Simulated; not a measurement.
Bi2Te2Se:

```
Bi Te Se
1.0
     2.16097    1.24764   10.58557
    -2.16097    1.24764   10.58557
     0.00000   -2.49527   10.58557
Bi Te Se
2 2 1
Direct
  0.39172 0.39172 0.39172
  0.60828 0.60828 0.60828
  0.78040 0.78040 0.78040
  0.21960 0.21960 0.21960
  0.00000 0.00000 0.00000
```

The cell is a database's computed one.

```yaml
Program: an electronic-structure code
Task: relaxation of cell and atoms
Functional: revPBE
Dispersion: D3(BJ)
Potentials_or_basis: built-in PAW
Cutoff: "420 eV (not typed: the program's choice for these potentials)"
k_mesh: 7 × 7 × 7
Occupations: fermi-dirac, width 0.05 eV
Spin: no spin polarisation
```

At the start: volume 34.25 Å³/atom.

Problem. Where does the relaxation end?

Solution. It ends after 7 steps and the volume is 30.96 Å³/atom (-9.6 %); space group R-3m (No. 166, to 0.05 Å).

Step by step:
```csv
step,energy change (eV),largest force (eV/Å),volume (Å³)
1,0.0000,0.1409,171.24
2,-0.1259,0.2321,156.47
3,-0.1523,0.0757,152.02
4,-0.1647,0.0490,155.17
5,-0.1652,0.0240,154.88
6,-0.1653,0.0013,154.82
7,-0.1630,0.0011,154.82
```

Final structure:
```yaml
crystal:
  lattice:
    - [2.13572, 1.23306, 9.79843]
    - [-2.13572, 1.23306, 9.79843]
    - [0.00000, -2.46612, 9.79843]
  atoms:
    - { symbol: Bi, position: [0.39536, 0.39536, 0.39536] }
    - { symbol: Bi, position: [0.60464, 0.60464, 0.60464] }
    - { symbol: Te, position: [0.78909, 0.78909, 0.78909] }
    - { symbol: Te, position: [0.21091, 0.21091, 0.21091] }
    - { symbol: Se, position: [0.00000, 0.00000, 0.00000] }
```

Caveat: the plane-wave basis is chosen anew once the cell has moved, so the energies of steps on either side of that aren't comparable; the PAW data sets come from PBE, with cores solved anew for the run's functional, which leaves a small shift of forces and pressure.

The revPBE+D3(BJ) cell relaxation behind this (5 atoms in its input) needed 2.4 min of wall time on 2 threads of Intel Xeon at 2.5 GHz (Skylake/Cascade Lake), with a peak memory of 0.69 GiB. The command was `dft run input.yaml --threads 2 --pin off --max-ram 5632MiB --backend cpu --events-out ev --progress --plain --runs-dir out`. The host was shared, so the time is rough. The program was a development build.
